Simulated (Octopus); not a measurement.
Here is an Octopus 16.4 calculation.

inp

```
CalculationMode = gs
UnitsOutput = eV_Angstrom
PeriodicDimensions = 3
ExperimentalFeatures = yes
PseudopotentialSet = pseudodojo_pbesol
%LatticeParameters
 1*angstrom | 1*angstrom | 1*angstrom
%
%LatticeVectors
 4.428113 | 0 | 0
 0 | 4.428113 | 0
 0 | 0 | 4.428113
%
%ReducedCoordinates
 "Bi" | 0 | 0 | 0
 "Ba" | 0.5 | 0.5 | 0.5
 "O" | 0 | 0 | 0.5
 "O" | 0.5 | 0 | 0
 "O" | 0 | 0.5 | 0
%
%Spacing
 0.11652929*angstrom | 0.11652929*angstrom | 0.11652929*angstrom
%
DerivativesOrder = 8
%KPointsGrid
 6 | 6 | 6
%
KPointsUseSymmetries = yes
XCFunctional = gga_x_pbe_sol + gga_c_pbe_sol
SmearingFunction = fermi_dirac
Smearing = 0.05*eV
ExtraStates = 9
Eigensolver = chebyshev_filter
ConvRelDens = 3e-7
MaximumIter = 120
Mixing = 0.2
```

Potentials or basis: pseudodojo_pbesol (PseudoDojo 0.4, PBEsol).

Run with:

```sh
$ OMP_NUM_THREADS=1 octopus > out.log
```

(1) Predict the band gap on the k mesh.

Answers

(1) none (metal or under the smearing width).

Caveat: the files of the heavy main-group elements may lack f projectors, which makes oxides come out too large; spin-orbit coupling is left out, which moves the levels of the heavy elements; an odd number of electrons without spin polarisation forces a metal; a magnetic or distorted state may lie lower.

Cost: the PBEsol single point behind this (5 atoms in its input) needed 12 min of wall time on one thread of Arm Neoverse V1. The host was shared with other jobs, which can slow a run.
